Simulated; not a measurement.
Runs of the program on In. The structure is hexagonal, space group P6_3/mmc (No. 194). Conventional cell: a = 3.335 Å, b = 3.335 Å, c = 5.509 Å, α = 90.00°, β = 90.00°, γ = 120.00°. In (site symmetry -6m2) is surrounded by 12 In at 3.34 to 3.36 Å. This isn't the form of In at room conditions, which is tetragonal.

| task | level | cutoff (eV) | pressure (GPa) | V0 of scaled cells (Å³/atom) | B0 (GPa) |
| --- | --- | --- | --- | --- | --- |
| equation of state | r2SCAN | - | - | 26.38 | 41 |
| equation of state | PBEsol | - | - | 25.63 | (a) |
| band structure | PBEsol | 168 | (b) | - | - |
| band structure | LDA | 168 | -2.9 | - | - |

Alike in all rows: potentials or basis all-electron LAPW, scalar-relativistic; no spin polarisation; cell as given; k mesh 9 × 9 × 5; smearing fermi-dirac 0.05 eV; basis error allowed 0.001 eV/atom.

Problem. Estimate the missing entries.

Solution. (a) 44; (b) -1.4.

Caveats: the cell was scaled at fixed shape and fractional positions, which overstates the stiffness of a crystal with free parameters, most of all of layers and chains (some runs).

Not every run made on this cell is shown here.

Wall times with 2 atoms in the input: PBEsol band structure, 12 s; LDA band structure, 15 s; PBEsol equation of state, 66 s; r2SCAN equation of state, 93 s. They ran on one thread of Intel Xeon at 2.7 GHz. The times give a sense of scale, and aren't a controlled comparison. The hosts were shared with other jobs. The program was a development build.
